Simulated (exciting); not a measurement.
# MgTl (Pm-3m) in exciting: a series of runs

The runs below take MgTl through optical spectrum, with AM05, WC.

Everything below comes from runs of exciting sodium. Logs are shortened: lines on timing, memory, paths and dates and some standing lists are left out, and cuts for length are marked.

## Step 1: The structure

The structure is cubic, space group Pm-3m (No. 221). Conventional cell: a = 3.628 Å, b = 3.628 Å, c = 3.628 Å, α = 90.00°, β = 90.00°, γ = 90.00°. Tl (site symmetry m-3m) has 8 Mg at 3.14 Å as nearest neighbours. Around Mg (site symmetry m-3m) lie 8 Tl at 3.14 Å.

## Step 2: Optical spectrum, AM05

Input file input.xml:

```xml
<input>
  <title>MgTl</title>
  <structure speciespath="./" tshift="false">
    <crystal scale="1.88972612463">
      <basevect>3.628000000000 0.000000000000 0.000000000000</basevect>
      <basevect>0.000000000000 3.628000000000 0.000000000000</basevect>
      <basevect>0.000000000000 0.000000000000 3.628000000000</basevect>
    </crystal>
    <species speciesfile="Tl.xml" rmt="2.3">
      <atom coord="0.500000000000 0.500000000000 0.500000000000"/>
    </species>
    <species speciesfile="Mg.xml" rmt="2">
      <atom coord="0.000000000000 0.000000000000 0.000000000000"/>
    </species>
  </structure>
  <groundstate do="fromscratch" ngridk="7 7 7" rgkmax="6.8" gmaxvr="14" lmaxapw="10" lmaxmat="10" lmaxvr="8" stype="Gaussian" swidth="0.00099958" nempty="28" ValenceRelativity="iora*" epsengy="1e-05" epspot="1e-05" maxscl="60" outputlevel="normal" vkloff="0.5 0.5 0.5">
    <libxc exchange="XC_GGA_X_AM05" correlation="XC_GGA_C_AM05"/>
  </groundstate>
  <properties>
    <momentummatrix/>
    <dielmat intraband="false" wmax="1" wgrid="200" swidth="0.007" tevout="true">
      <epscomp>1 1</epscomp>
      <epscomp>2 2</epscomp>
      <epscomp>3 3</epscomp>
    </dielmat>
  </properties>
</input>
```

Potentials or basis: all-electron LAPW+lo, shipped species files, valence relativity iora*.

Started as:

```console
$ OMP_NUM_THREADS=1 exciting_smp
```

INFO.OUT:

```text
================================================================================
EXCITING SODIUM started
[... 10 lines left out ...]

 Lattice vectors (cartesian) :
      6.8559263802      0.0000000000      0.0000000000
      0.0000000000      6.8559263802      0.0000000000
      0.0000000000      0.0000000000      6.8559263802

 Reciprocal lattice vectors (cartesian) :
      0.9164604400      0.0000000000      0.0000000000
      0.0000000000      0.9164604400      0.0000000000
      0.0000000000      0.0000000000      0.9164604400

 Unit cell volume                           :     322.2540886837
 Brillouin zone volume                      :       0.7697348836

 Species :    1 (Tl)
     parameters loaded from                 :    Tl.xml
     name                                   :    thallium
     nuclear charge                         :     -81.00000000
     electronic charge                      :      81.00000000
     atomic mass                            :  372567.96410000
     muffin-tin radius                      :       2.30000000
     # of radial points in muffin-tin       :     450

     atomic positions (lattice) :
       1 :   0.50000000  0.50000000  0.50000000

 Species :    2 (Mg)
     parameters loaded from                 :    Mg.xml
     name                                   :    magnesium
     nuclear charge                         :     -12.00000000
     electronic charge                      :      12.00000000
     atomic mass                            :   44305.30463000
     muffin-tin radius                      :       2.00000000
     # of radial points in muffin-tin       :     300

     atomic positions (lattice) :
       1 :   0.00000000  0.00000000  0.00000000

 Total number of atoms per unit cell        :       2

 Spin treatment                             :    spin-unpolarised

 Number of Bravais lattice symmetries       :      48
 Number of crystal symmetries               :      48

 k-point grid                               :       7    7    7
 k-point offset :       0.500000  0.500000  0.500000
 Total number of k-points                   :      20
 k-point set is reduced with crystal symmetries

 R^MT_min * |G+k|_max (rgkmax)              :       6.80000000
 Species with R^MT_min                      :       2 (Mg)
 Maximum |G+k| for APW functions            :       3.40000000
 Maximum |G| for potential and density      :      14.00000000

 G-vector grid sizes                        :      32    32    32
 Total number of G-vectors                  :   14939

 Maximum angular momentum used for
     APW functions                          :      10
     computing H and O matrix elements      :      10
     potential and density                  :       8
     inner part of muffin-tin               :       2

 Total nuclear charge                       :     -93.00000000
 Total electronic charge                    :      93.00000000
 Total core charge                          :      64.00000000
 Total valence charge                       :      29.00000000

 Number of empty states                     :      28
 Total number of valence states             :      43

 Maximum Hamiltonian size                   :     249
 Maximum number of plane-waves              :     224
 Total number of local-orbitals             :      25

 Exchange-correlation type                  :     100
     libxc; exchange: Armiento & Mattsson 05; correlation: Armiento & Mattsson 05 (see libxc for references)

 Smearing scheme                            :    Gaussian
 Smearing width                             :       0.00099958

 Using multisecant Broyden potential mixing
[... 16 lines left out ...]
+ SCF iteration number :    1                                                  +
++++++++++++++++++++++++++++++++++++++++++++++++++++++++++++++++++++++++++++++++
 Total energy                               :    -20466.54516921
 _______________________________________________________________
 Fermi energy                               :         0.24663304
 Kinetic energy                             :     23703.43514895
 Coulomb energy                             :    -43783.11326880
 Exchange energy                            :      -378.03683456
 Correlation energy                         :        -8.83021479

 DOS at Fermi energy (states/Ha/cell)       :        48.56567952

 Electron charges :
     core                                   :        64.00000000
     core leakage                           :         0.00073965
     valence                                :        29.00000000
     interstitial                           :         4.38698214
     charge in muffin-tin spheres :
                  atom     1    Tl          :        78.35724960
                  atom     2    Mg          :        10.25576825
     total charge in muffin-tins            :        88.61301786
     total charge                           :        93.00000000

++++++++++++++++++++++++++++++++++++++++++++++++++++++++++++++++++++++++++++++++
+ SCF iteration number :    2                                                  +
++++++++++++++++++++++++++++++++++++++++++++++++++++++++++++++++++++++++++++++++
 Total energy                               :    -20472.79862512
 _______________________________________________________________
 Fermi energy                               :         0.24203338
 Kinetic energy                             :     23699.68321067
 Coulomb energy                             :    -43785.51727955
 Exchange energy                            :      -378.13234340
 Correlation energy                         :        -8.83221284

 DOS at Fermi energy (states/Ha/cell)       :        48.56557217

 Electron charges :
     core                                   :        64.00000000
     core leakage                           :         0.00072607
     valence                                :        29.00000000
     interstitial                           :         4.35585104
     charge in muffin-tin spheres :
                  atom     1    Tl          :        78.38735201
                  atom     2    Mg          :        10.25679696
     total charge in muffin-tins            :        88.64414896
     total charge                           :        93.00000000

 RMS change in effective potential (target) :  0.247685      ( 0.100000E-04)
 Absolute change in total energy   (target) :   6.25346      ( 0.100000E-04)
 Charge distance                   (target) :  0.102257E-02  ( 0.100000E-04)

++++++++++++++++++++++++++++++++++++++++++++++++++++++++++++++++++++++++++++++++
+ SCF iteration number :    3                                                  +
++++++++++++++++++++++++++++++++++++++++++++++++++++++++++++++++++++++++++++++++
 Total energy                               :    -20475.49874007
 _______________________________________________________________
 Fermi energy                               :         0.23848401
 Kinetic energy                             :     23697.96231383
 Coulomb energy                             :    -43786.45652132
 Exchange energy                            :      -378.17145341
 Correlation energy                         :        -8.83307918

 DOS at Fermi energy (states/Ha/cell)       :        48.57063285

 Electron charges :
     core                                   :        64.00000000
     core leakage                           :         0.00071986
     valence                                :        29.00000000
     interstitial                           :         4.34216435
     charge in muffin-tin spheres :
                  atom     1    Tl          :        78.39916343
                  atom     2    Mg          :        10.25867223
     total charge in muffin-tins            :        88.65783565
     total charge                           :        93.00000000
[... 324 lines left out ...]
 DOS at Fermi energy (states/Ha/cell)       :        51.84085285

 Electron charges :
     core                                   :        64.00000000
     core leakage                           :         0.00071434
     valence                                :        29.00000000
     interstitial                           :         4.33251550
     charge in muffin-tin spheres :
                  atom     1    Tl          :        78.40357465
                  atom     2    Mg          :        10.26390985
     total charge in muffin-tins            :        88.66748450
     total charge                           :        93.00000000

 RMS change in effective potential (target) :  0.612059E-08  ( 0.100000E-04)
 Absolute change in total energy   (target) :  0.667439E-05  ( 0.100000E-04)
 Charge distance                   (target) :  0.211093E-08  ( 0.100000E-04)

++++++++++++++++++++++++++++++++++++++++++++++++++++++++++++++++++++++++++++++++
+ SCF iteration number :   16                                                  +
++++++++++++++++++++++++++++++++++++++++++++++++++++++++++++++++++++++++++++++++
 Total energy                               :    -20477.59773856
 _______________________________________________________________
 Fermi energy                               :         0.22903902
 Kinetic energy                             :     23696.31618088
 Coulomb energy                             :    -43786.88992136
 Exchange energy                            :      -378.19038949
 Correlation energy                         :        -8.83360860

 DOS at Fermi energy (states/Ha/cell)       :        51.84083271

 Electron charges :
     core                                   :        64.00000000
     core leakage                           :         0.00071434
     valence                                :        29.00000000
     interstitial                           :         4.33251549
     charge in muffin-tin spheres :
                  atom     1    Tl          :        78.40357466
                  atom     2    Mg          :        10.26390985
     total charge in muffin-tins            :        88.66748451
     total charge                           :        93.00000000

 RMS change in effective potential (target) :  0.854685E-08  ( 0.100000E-04)
 Absolute change in total energy   (target) :  0.956530E-06  ( 0.100000E-04)
 Charge distance                   (target) :  0.500988E-09  ( 0.100000E-04)

++++++++++++++++++++++++++++++++++++++++++++++++++++++++++++++++++++++++++++++++
| Convergency criteria checked for the last 2 iterations                       +
| Convergence targets achieved. Performing final SCF iteration                 +
++++++++++++++++++++++++++++++++++++++++++++++++++++++++++++++++++++++++++++++++
 Total energy                               :    -20477.59773725
 _______________________________________________________________
 Fermi energy                               :         0.22903902
 Kinetic energy                             :     23696.31618170
 Coulomb energy                             :    -43786.88992088
 Exchange energy                            :      -378.19038947
 Correlation energy                         :        -8.83360860

 DOS at Fermi energy (states/Ha/cell)       :        51.84084907

 Electron charges :
     core                                   :        64.00000000
     core leakage                           :         0.00071434
     valence                                :        29.00000000
     interstitial                           :         4.33251550
     charge in muffin-tin spheres :
                  atom     1    Tl          :        78.40357465
                  atom     2    Mg          :        10.26390985
     total charge in muffin-tins            :        88.66748450
     total charge                           :        93.00000000

++++++++++++++++++++++++++++++++++++++++++++++++++++++++++++++++++++++++++++++++
[... 12 lines left out ...]
| EXCITING SODIUM stopped                                                      =
================================================================================
```

Wall time 53 s (1 thread of Intel Xeon Platinum 8375C at 2.90GHz (Ice Lake), shared host); peak memory 0.43 GiB.

Results:

```
All electrons inside the program's atomic spheres : Tl 78.40; Mg 10.26 (radii Tl 2.3, Mg 2.0 bohr)
```

Dielectric function (mean over the directions given):
| energy (eV) | real part | imaginary part |
| --- | --- | --- |
| 0.41 | 32.35 | 258.50 |
| 0.82 | -49.10 | 74.64 |
| 1.36 | -16.54 | 12.26 |
| 1.90 | 4.77 | 19.69 |
| 2.31 | -18.24 | 24.26 |
| 2.86 | -10.47 | 4.04 |
| 3.40 | -5.01 | 2.93 |
| 3.81 | -2.19 | 3.65 |
| 4.35 | -5.84 | 4.57 |
| 4.90 | -3.61 | 1.16 |
| 5.31 | -2.87 | 1.14 |
| 5.85 | -1.70 | 0.40 |
| 6.39 | -0.80 | 0.38 |
| 6.80 | -0.23 | 0.60 |
| 7.35 | -0.44 | 1.07 |
| 7.89 | -0.28 | 0.85 |
| 8.30 | -0.36 | 0.65 |
| 8.84 | -0.10 | 0.23 |
| 9.39 | 0.30 | 0.19 |
| 9.80 | 0.54 | 0.28 |
| 10.34 | 0.60 | 0.38 |
| 10.88 | 0.72 | 0.36 |
| 11.29 | 0.81 | 0.49 |
| 11.84 | 0.69 | 0.65 |
| 12.38 | 0.78 | 0.43 |
| 12.79 | 0.70 | 0.55 |
| 13.33 | 0.93 | 0.58 |
| 13.88 | 0.77 | 0.52 |
| 14.29 | 0.81 | 0.60 |
| 14.83 | 0.82 | 0.54 |
| 15.37 | 0.76 | 0.40 |
| 15.78 | 0.87 | 0.54 |
| 16.33 | 0.70 | 0.45 |
| 16.87 | 0.92 | 0.38 |
| 17.28 | 0.91 | 0.47 |
| 17.82 | 0.83 | 0.40 |
| 18.37 | 0.92 | 0.51 |
| 18.78 | 0.72 | 0.41 |
| 19.32 | 0.86 | 0.38 |
| 19.86 | 0.99 | 0.38 |

Caveat: the intraband (Drude) term of the metal is left out; spectra need much finer meshes, so this one isn't converged; independent-particle spectra lack excitons. Spin-orbit coupling is left out, which matters for the levels of Tl.

(Continued in part 2 of 2.)
